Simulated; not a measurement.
# HfS2 (P-3m1): band structure with HISS

Aim: the band structure of HfS2 with HISS.

Everything below comes from runs of the program. Logs are shortened: lines on timing, memory, paths and dates and some standing lists are left out, and cuts for length are marked.

**The experiment to reproduce.**

“Stress-Tuned Optical Transitions in Layered 1T-MX2 (M=Hf, Zr, Sn; X=S, Se) Crystals”, 2022, pmc:9565717 quotes, for a bulk crystal of HfS2: band gap 1.96 eV (indirect).

The results are compared with them further down.

**1. The crystal as given**

It takes space group P-3m1 (No. 164, trigonal). Conventional cell: a = 3.640 Å, b = 3.640 Å, c = 6.056 Å, α = 90.00°, β = 90.00°, γ = 120.00°. Hf (site symmetry -3m) is surrounded by 6 S at 2.54 Å. Around S (site symmetry 3m) lie 3 Hf at 2.54 Å.

The cell is a database's computed one.

**2. Band structure, HISS**

input.yaml

```yaml
crystal:
  lattice:
    - [3.63966418, 0.0, 0.0]
    - [-1.81983209, 3.1520416411, 0.0]
    - [0.0, 0.0, 6.05556247]
  atoms:
    - { symbol: Hf, position: [0.0, 0.0, 0.0] }
    - { symbol: S, position: [0.3333333333, 0.6666666667, 0.23604795] }
    - { symbol: S, position: [0.6666666667, 0.3333333333, 0.76395205] }
hamiltonian:
  xc: hiss
  pseudopotentials: { kind: paw }
kpoints:
  mp_grid: { grid: [5, 5, 3] }
  band_path:
    path:
      - [[0.0, 0.0, 0.0], [0.5, 0.0, 0.0], [0.3333333333, 0.3333333333, 0.0], [0.0, 0.0, 0.0], [0.0, 0.0, 0.5], [0.5, 0.0, 0.5], [0.3333333333, 0.3333333333, 0.5], [0.0, 0.0, 0.5]]
      - [[0.5, 0.0, 0.5], [0.5, 0.0, 0.0]]
      - [[0.3333333333, 0.3333333333, 0.0], [0.3333333333, 0.3333333333, 0.5]]
    npoints: 4
scf:
  occupations: { method: fermi_dirac, width: 0.05 }
  exx: { singularity: none }
  n_extra_bands: 7
output:
  forces: true
  stress: true
  eigenvalues: true
  fatbands: false
  write_density: true
  write_potential: true
  elf: true
  volumetric_format: npy
```

Potentials or basis: built-in PAW.

Command:

```sh
dft run input.yaml --threads 2 --pin off --max-ram 5632MiB --backend cpu --events-out ev --progress --plain --runs-dir out
```

Standard output:

```text
Warning: output.stress: scf.convergence.dr2_threshold = 1e-7 eV (the SCF's general default) is looser than the 3e-10 eV advised for a printed stress (1e-10 eV for each atom of the cell: 3). What an SCF threshold leaves in a stress goes as its square root, and in the free energy as the threshold itself, and one threshold admits the most on a small cell: of the crystals measured, under no hybrid functional and no lock of the moments, on runs that ended without the residual-converged pass, on stresses that held no estimate of that error, the worst erred by over 100 MPa in a component at 1e-7 eV an atom and by under 5 at 1e-10. Set scf.convergence.dr2_threshold to 3e-10 eV or tighter. The threshold is an SCF's pass mark: one that does not reach it within its budget of iterations ends unconverged, or closes short of it on a stop that the run arms, and scf.convergence.dr2_threshold's page says what that costs each kind of run
Warning: output.stress: scf.exx.energy_threshold = 1e-6 eV is looser than the 3e-8 eV advised for a stress under a hybrid functional (1e-8 eV for each atom of the cell: 3). Every SCF of the exchange loop can meet its threshold on dr2 while the loop round them stops early: no threshold on dr2 bounds what that leaves in the stress. Set scf.exx.energy_threshold to 3e-8 eV or tighter. The threshold is the loop's pass mark: a loop that does not reach it within its budget of cycles ends unconverged, and scf.exx.energy_threshold's page has the law
Warning: RAYON_NUM_THREADS=2 ignored (pool sized by the plan → 2); use --threads N
scf.n_extra_bands = 7 over 19 filled bands (N_el = 38.0): the run solves 26 bands
Engine: dft, x86_64-unknown-linux-gnu
Pseudopotentials: kind: paw
Pseudopotential: Hf, paw, valence charge 26, recommended cutoff 420 eV (normal), Hf.paw
Pseudopotential: S, paw, valence charge 6, recommended cutoff 420 eV (normal), S.paw
Functional definition: HISS
  parameter a = 0.6
  parameter omega_sr = 0.84/bohr
  parameter omega_lr = 0.20/bohr
  exchange = wpbe_x - a*(pbe_x_sr(omega_lr) - pbe_x_sr(omega_sr)) + a*(exact_x_sr(omega_lr) - exact_x_sr(omega_sr))
  correlation = pbe_c
Crystal: 3 atoms, lattice volume = 69.472 Å³
Basis set: ecut = 420 eV, 1317 PW (Γ), exchange–correlation on 50×50×90 points (8 copies of the dense FFT grid, shifted against one another)
Bands: 26, of which v1, the nominal top of the filled ones, is band 19 counted from 1 (18 counted from 0)
Symmetry: 12 space group operations
Space group: P-3m1 (ITA 164), of the structure as read, at distance tolerance 4.1e-5 Å
k-points: 12 of 75
Non-local potential: Hf, projectors of the file, l = 0: 3, l = 1: 2, l = 2: 2, l = 3: 3
Non-local potential: S, projectors of the file, l = 0: 2, l = 1: 2, l = 2: 2
PAW form: soft (Blöchl's): semilocal exchange-correlation on the pseudo side does not see the compensation charge
PAW frozen core: Hf, regenerated for the run's functional, and the local potential with it (the file was generated under x = pbe(κ = 0.804, μ = 0.2195149727645171), c = pbe(β = 0.06672455060314922))
PAW frozen core: S, regenerated for the run's functional, and the local potential with it (the file was generated under x = pbe(κ = 0.804, μ = 0.2195149727645171), c = pbe(β = 0.06672455060314922))
PAW one-centre angular grid: Hf, 590 points (default); XC on 64 Gauss nodes
PAW one-centre angular grid: S, 110 points (default); XC on 64 Gauss nodes
Initial density: superposition of atomic densities (neutral atoms: chi_scale 0, normalization atom), corrected by the library's trained network
Initial wavefunctions: pseudopotential atomic-orbital guess
Functional: x = wpbeh, c = pbe(β = 0.06672455060314922), warm-up for x = wpbeh + 0.6 (exact − pbe) at middle range (ω = 1.5873699446856468 to 0.37794522492515403 Å⁻¹), c = pbe(β = 0.06672455060314922)
SCF iter   1: F=—  HF=-17522.150854 eV  |F-HF|=—  |Δ(HF+E_count)|=         —  Δρ=2.21e-3  dr2=5.04e-3  ethr=1.77e-3  ⟨swp⟩=7.8  Hψ=1308  notcnv=0
preconditioner: auto → none  [insulator: Δε(μ)=1.315 eV  Ē_g=13.262 eV  σ=0.050 eV  W_gap=1.00  n_scr=22 (ndim 8)  ℏωp=24.4 eV  f_vac=0.109  D(μ)=0.00/eV (n_scr^D=0)]
SCF iter   2: F=—  HF=-17522.150664 eV  |F-HF|=—  |Δ(HF+E_count)|=   1.90e-4  Δρ=1.35e-3  dr2=2.54e-3  ethr=1.33e-5  ⟨swp⟩=4.2  Hψ=888  notcnv=0  defer=2
SCF iter   3: F=—  HF=-17522.150186 eV  |F-HF|=—  |Δ(HF+E_count)|=   4.78e-4  Δρ=6.98e-4  dr2=6.93e-4  ethr=6.67e-6  ⟨swp⟩=3.1  Hψ=605  notcnv=0  defer=1
iter 4 solved again at ethr=1.76e-7 eV; its pass at ethr=1.82e-6 eV (dr2=6.70e-5 eV) is discarded
SCF iter   4: F=-17522.149966 eV  HF=-17522.150005 eV  |F-HF|=3.83e-5  |Δ(HF+E_count)|=   1.82e-4  Δρ=3.04e-4  dr2=6.35e-5  ethr=1.76e-7  ⟨swp⟩=2.3  Hψ=1115  notcnv=0  defer=1
SCF 1 stopped early in 4 iterations: F = -17522.149966 eV  dr2 = 6.35e-5
Initial density: handed on by an earlier stage of this run
Initial wavefunctions: those handed on with the density
Functional: x = wpbeh + 0.6 (exact − pbe) at middle range (ω = 1.5873699446856468 to 0.37794522492515403 Å⁻¹), c = pbe(β = 0.06672455060314922)
Exchange kernel: α = 0.0000 at short range, 0.6000 at middle range (ω = 1.5874, 0.3779 Å⁻¹), several ranges, finite q→0 limit: no correction, no radius, q-mesh 5×5×3, nearest image of the exchange supercell L = 18.17 Å, pair-density grid 18×18×30, without the augmentation charges, whose exchange is taken in its separable form by FFT convolution over the k-point mesh (sized by the pseudopotential files, 24×24×45 at the most), smooth part of the exact exchange by density-matrix convolution
Frozen-core exchange: fock
SCF iter   1: F=—  HF=-17525.756865 eV  |F-HF|=—  |Δ(HF+E_count)|=         —  Δρ=1.01e-2  dr2=2.01e-1  ethr=1.67e-6  ⟨swp⟩=8.0  Hψ=1639  notcnv=0
preconditioner: auto → none  [insulator: Δε(μ)=2.720 eV  Ē_g=17.049 eV  σ=0.050 eV  W_gap=1.00  n_scr=22 (ndim 8)  ℏωp=24.4 eV  f_vac=0.108  D(μ)=0.00/eV (n_scr^D=0)]
SCF iter   2: F=—  HF=-17525.697331 eV  |F-HF|=—  |Δ(HF+E_count)|=   5.95e-2  Δρ=5.70e-3  dr2=8.26e-2  ethr=1.67e-6  ⟨swp⟩=5.0  Hψ=1274  notcnv=0
SCF iter   3: F=—  HF=-17525.680793 eV  |F-HF|=—  |Δ(HF+E_count)|=   1.65e-2  Δρ=2.15e-3  dr2=1.09e-2  ethr=1.67e-6  ⟨swp⟩=4.3  Hψ=1043  notcnv=0
SCF iter   4: F=—  HF=-17525.712762 eV  |F-HF|=—  |Δ(HF+E_count)|=   3.20e-2  Δρ=2.05e-3  dr2=4.46e-3  ethr=1.67e-6  ⟨swp⟩=4.0  Hψ=1012  notcnv=0
SCF iter   5: F=—  HF=-17525.711258 eV  |F-HF|=—  |Δ(HF+E_count)|=   1.50e-3  Δρ=7.06e-4  dr2=3.08e-4  ethr=1.67e-6  ⟨swp⟩=3.0  Hψ=722  notcnv=0
SCF iter   6: F=—  HF=-17525.711948 eV  |F-HF|=—  |Δ(HF+E_count)|=   6.90e-4  Δρ=3.26e-4  dr2=8.82e-5  ethr=5.28e-7  ⟨swp⟩=4.0  Hψ=771  notcnv=0
SCF iter   7: F=-17525.711921 eV  HF=-17525.711922 eV  |F-HF|=7.76e-7  |Δ(HF+E_count)|=   2.60e-5  Δρ=2.74e-5  dr2=3.80e-6  ethr=2.07e-7  ⟨swp⟩=3.0  Hψ=619  notcnv=0
SCF 2 stopped early in 7 iterations: F = -17525.711921 eV  dr2 = 3.80e-6
  Residual-converged pass: ⟨swp⟩=4.4  Hψ=960  notcnv=0  max |occ|·‖R‖ = 6.6e-6 eV (tolerance 6.7e-6 eV)  dr2=3.80e-6  dr2_onsite=1.05e-6  max |Δocc| = 8.9e-16
hybrid outer 1: dexx = +3.702e-2 eV, tail = 2.15e-3 eV
Exchange kernel: α = 0.0000 at short range, 0.6000 at middle range (ω = 1.5874, 0.3779 Å⁻¹), several ranges, finite q→0 limit: no correction, no radius, q-mesh 5×5×3, nearest image of the exchange supercell L = 18.17 Å, pair-density grid 18×18×30, without the augmentation charges, whose exchange is taken in its separable form by FFT convolution over the k-point mesh (sized by the pseudopotential files, 24×24×45 at the most), smooth part of the exact exchange by density-matrix convolution
Frozen-core exchange: fock
SCF iter   1: F=—  HF=-17525.710928 eV  |F-HF|=—  |Δ(HF+E_count)|=         —  Δρ=1.26e-4  dr2=2.84e-5  ethr=2.83e-5  ⟨swp⟩=3.2  Hψ=641  notcnv=0
preconditioner: auto → none  [insulator: Δε(μ)=2.571 eV  Ē_g=16.956 eV  σ=0.050 eV  W_gap=1.00  n_scr=22 (ndim 8)  ℏωp=24.4 eV  f_vac=0.108  D(μ)=0.00/eV (n_scr^D=0)]
SCF iter   2: F=—  HF=-17525.710925 eV  |F-HF|=—  |Δ(HF+E_count)|=   2.19e-6  Δρ=4.74e-5  dr2=2.34e-6  ethr=6.90e-8  ⟨swp⟩=4.0  Hψ=698  notcnv=0
SCF iter   3: F=—  HF=-17525.710933 eV  |F-HF|=—  |Δ(HF+E_count)|=   7.30e-6  Δρ=2.71e-5  dr2=8.69e-7  ethr=2.94e-9  ⟨swp⟩=4.2  Hψ=962  notcnv=0
SCF iter   4: F=—  HF=-17525.710933 eV  |F-HF|=—  |Δ(HF+E_count)|=   2.68e-7  Δρ=7.45e-6  dr2=9.23e-8  ethr=2.07e-9  ⟨swp⟩=3.0  Hψ=605  notcnv=0
SCF iter   5: F=—  HF=-17525.710933 eV  |F-HF|=—  |Δ(HF+E_count)|=   1.49e-7  Δρ=4.45e-6  dr2=2.52e-8  ethr=1.61e-10  ⟨swp⟩=4.3  Hψ=889  notcnv=0  defer=1
SCF iter   6: F=—  HF=-17525.710933 eV  |F-HF|=—  |Δ(HF+E_count)|=   7.44e-9  Δρ=1.27e-6  dr2=2.67e-9  ethr=5.39e-11  ⟨swp⟩=3.0  Hψ=647  notcnv=0
SCF iter   7: F=-17525.710933 eV  HF=-17525.710933 eV  |F-HF|=8.99e-10  |Δ(HF+E_count)|=   1.02e-8  Δρ=1.03e-6  dr2=1.31e-9  ethr=2.08e-12  ⟨swp⟩=4.7  Hψ=945  notcnv=0  defer=2
SCF 3 converged in 7 iterations: F = -17525.710933 eV  dr2 = 1.31e-9
  Residual-converged pass: ⟨swp⟩=3.0  Hψ=572  notcnv=0  max |occ|·‖R‖ = 5.0e-7 eV (tolerance 5.4e-7 eV)  dr2=1.31e-9  dr2_onsite=1.45e-11  max |Δocc| = 2.2e-20
hybrid outer 2: dexx = +9.328e-6 eV, tail = 7.72e-7 eV, Δε = 8.97e-3 eV (about 6.17e-4 eV left of the loop's levels), ΔF = 3.16e-2 eV/Å (tail 9.85e-3)
Exchange kernel: α = 0.0000 at short range, 0.6000 at middle range (ω = 1.5874, 0.3779 Å⁻¹), several ranges, finite q→0 limit: no correction, no radius, q-mesh 5×5×3, nearest image of the exchange supercell L = 18.17 Å, pair-density grid 18×18×30, without the augmentation charges, whose exchange is taken in its separable form by FFT convolution over the k-point mesh (sized by the pseudopotential files, 24×24×45 at the most), smooth part of the exact exchange by density-matrix convolution
Frozen-core exchange: fock
SCF iter   1: F=—  HF=-17525.710933 eV  |F-HF|=—  |Δ(HF+E_count)|=         —  Δρ=3.92e-6  dr2=1.03e-8  ethr=1.02e-8  ⟨swp⟩=5.0  Hψ=679  notcnv=0
preconditioner: auto → none  [insulator: Δε(μ)=2.574 eV  Ē_g=16.957 eV  σ=0.050 eV  W_gap=1.00  n_scr=22 (ndim 8)  ℏωp=24.4 eV  f_vac=0.108  D(μ)=0.00/eV (n_scr^D=0)]
SCF iter   2: F=—  HF=-17525.710933 eV  |F-HF|=—  |Δ(HF+E_count)|=  1.13e-10  Δρ=8.50e-7  dr2=2.11e-9  ethr=2.16e-11  ⟨swp⟩=4.0  Hψ=839  notcnv=0
SCF iter   3: F=-17525.710933 eV  HF=-17525.710933 eV  |F-HF|=3.78e-10  |Δ(HF+E_count)|=   8.31e-9  Δρ=8.35e-7  dr2=5.47e-10  ethr=1.00e-12  ⟨swp⟩=4.0  Hψ=890  notcnv=0
SCF 4 converged in 3 iterations: F = -17525.710933 eV  dr2 = 5.47e-10
  Residual-converged pass: ⟨swp⟩=2.0  Hψ=534  notcnv=0  max |occ|·‖R‖ = 6.0e-7 eV (tolerance 7.7e-7 eV)  dr2=5.47e-10  dr2_onsite=8.01e-11  max |Δocc| = 2.5e-21
hybrid outer 3: dexx = +1.168e-8 eV, tail = 2.59e-9 eV, Δε = 2.60e-4 eV (about 3.74e-5 eV left of the loop's levels), ΔF = 2.28e-4 eV/Å (tail 4.54e-4)
NSCF: frozen V_eff on 39 k-points
hybrid SCF converged: 3 outer / 17 inner (+4 warm-up), last move |dexx| = 1.17e-8 eV, tail = 2.59e-9 eV
Stability not checked: this state was not tested for a lower state beside it, because the functional holds exact exchange (a hybrid, or Hartree-Fock), whose exchange loop this test does not read (fock_operator; see scf.lower_state_search)
Free energy (F): -17525.710933 eV
Frozen-core exchange: fock
Harris-Foulkes:  -17525.710933 eV  (|F-HF|=3.78e-10)
Internal energy: -17525.710933 eV  (E = F + TS)
E sigma→0 (E₀):  -17525.710933 eV
Fermi energy:    8.757311 eV
--- Per-component energies (eV) ---
  E_band       = -353.108366
  E_kinetic    = 630.099803
  E_local      = -8444.969632  (includes V_loc(G=0)·N_el)
  E_nonlocal   = -1203.070021
  E_hartree    = 3889.538624
  E_xc         = -384.083690
  E_vxc        = -345.426012  (∫ρ·V_xc dr)
  E_exx        = -135.611534  (= α·E_x^exact, valence–valence)
  E_paw        = -8085.306155  (= ΣΔE_a)
  E_vpaw       = 1502.402858  (= ΣTr[D̂ρ^β])
  E_aug_tail   = 0.000002  (compensation charges beyond the density's cutoff)
  E_ewald      = -3796.304433
  E_core_change = 3.996103  (= ΣΔE_core)
  E_smearing   = -0.000000  (= −TS)
  E_closure    = -0.000000  (closes the sum)
  Σ components = -17525.710933   (vs F -17525.710933, Δ=0.00e0)
--- Forces (eV/Å), atoms counted from 1 ---
  atom   1  Hf     0.00000000     0.00000000     0.00000000
  atom   2  S      0.00000000    -0.00000000    -0.09113457
  atom   3  S      0.00000000     0.00000000     0.09113457
  max |Σ_I F_I| component: 2.63e-30 eV/Å
--- Stress (GPa, compression-positive) ---
        0.584778       0.000000       0.000000
        0.000000       0.584778       0.000000
        0.000000       0.000000       0.011272
  P = ⅓ Tr σ = 0.3936 GPa (3.936 kbar)
--- Band table (eV; the first three rows and the last of 12) ---
  k-point 0: bands = ["-59.0641", "-25.8954", "-25.7296", "-25.7296", "-8.0694", "-8.0082", "-7.9924", "-7.9924", "-7.9829", "-7.9829", "-7.9675", "-7.8515", "-5.7406", "2.3345", "4.3697", "4.3697", "7.4812", "7.4853", "7.4853", "11.0009", "11.0009", "11.7919", "14.6737", "14.7346", "14.7346", "14.8661"]
  k-point 1: bands = ["-59.0641", "-25.8956", "-25.7296", "-25.7296", "-8.0744", "-8.0082", "-7.9924", "-7.9924", "-7.9829", "-7.9829", "-7.9675", "-7.7132", "-5.9826", "3.0610", "4.3933", "4.3933", "6.2637", "7.4127", "7.4127", "10.9736", "10.9736", "12.0321", "15.0008", "15.0008", "15.0938", "16.0175"]
  k-point 2: bands = ["-59.0604", "-25.8747", "-25.8342", "-25.7526", "-8.0482", "-8.0246", "-8.0048", "-7.9876", "-7.9873", "-7.9841", "-7.9751", "-7.2804", "-5.8410", "2.9295", "3.9031", "4.5847", "5.3163", "6.6873", "7.3958", "10.7448", "12.0649", "12.4152", "14.2748", "14.7350", "16.2860", "17.0458"]
  k-point 11: bands = ["-59.0524", "-25.9907", "-25.8617", "-25.8296", "-8.0305", "-7.9980", "-7.9958", "-7.9937", "-7.9931", "-7.9867", "-7.9757", "-6.1509", "-5.7702", "2.5027", "3.5224", "4.4538", "4.9114", "5.3710", "5.9402", "11.1438", "12.8838", "13.0539", "14.7154", "15.8442", "16.7535", "17.2803"]
```

It took 3.2 min on 2 threads of INTEL XEON PLATINUM 8581C at 2.30GHz (Emerald Rapids), shared host; peak memory 1.6 GiB.

Results:

```
Free energy             : -17525.7109 eV
Pressure                : 0.4 GPa
Largest force           : 0.091 eV/Å
Band gap on the k mesh  : 2.57 eV, indirect (least direct gap 3.35 eV)
Band gap along the path : 2.42 eV, indirect (least direct gap 3.41 eV)
```

Forces in eV/Å, atoms in the order of the input:
```
Hf   0.000  0.000  0.000
S    0.000  0.000 -0.091
S    0.000  0.000  0.091
```

Stress tensor (GPa, compression positive):
```
0.58 0.00 0.00
0.00 0.58 0.00
0.00 0.00 0.01
```

Levels at the corners of the path, in eV from the valence-band top:
| point | band 16 | band 17 | band 18 | band 19 | band 20 | band 21 | band 22 | band 23 |
| --- | --- | --- | --- | --- | --- | --- | --- | --- |
| Γ | -3.18 | -0.07 | -0.06 | -0.06 | 3.45 | 3.45 | 4.25 | 7.13 |
| M | -2.82 | -2.64 | -2.03 | -1.51 | 2.54 | 5.77 | 5.83 | 8.07 |
| K | -3.96 | -2.33 | -2.33 | -1.97 | 4.10 | 5.34 | 5.34 | 7.34 |
| Γ | -3.18 | -0.07 | -0.06 | -0.06 | 3.45 | 3.45 | 4.25 | 7.13 |
| A | -3.14 | -1.76 | -0.16 | -0.16 | 3.42 | 3.42 | 4.53 | 7.55 |
| L | -2.94 | -2.56 | -1.31 | -1.09 | 2.42 | 5.80 | 5.85 | 7.22 |
| H | -4.14 | -2.39 | -2.02 | -2.02 | 4.34 | 5.04 | 5.04 | 7.83 |
| A | -3.14 | -1.76 | -0.16 | -0.16 | 3.42 | 3.42 | 4.53 | 7.55 |
| L | -2.94 | -2.56 | -1.31 | -1.09 | 2.42 | 5.80 | 5.85 | 7.22 |
| M | -2.82 | -2.64 | -2.03 | -1.51 | 2.54 | 5.77 | 5.83 | 8.07 |
| K | -3.96 | -2.33 | -2.33 | -1.97 | 4.10 | 5.34 | 5.34 | 7.34 |
| H | -4.14 | -2.39 | -2.02 | -2.02 | 4.34 | 5.04 | 5.04 | 7.83 |

Caveat: the k mesh misses the band edges, so the gap on the mesh is wider than the one along the path; spin-orbit coupling is left out, which moves the levels of the heavy elements; the PAW data sets come from PBE, with cores solved anew for the run's functional, which leaves a small shift of forces and pressure; the thresholds are loose for stress.

**3. Against experiment**

Step 2. Against the measured gap of HfS2, 1.96 eV (indirect; quoted in “Stress-Tuned Optical Transitions in Layered 1T-MX2 (M=Hf, Zr, Sn; X=S, Se) Crystals”, 2022, pmc:9565717), the calculated 2.42 eV is off by +0.46 eV. Spin-orbit coupling on Hf is left out. The value is that of HISS, without temperature or zero-point motion. The cell is a database's relaxed one, not the measured one, which moves gaps too.
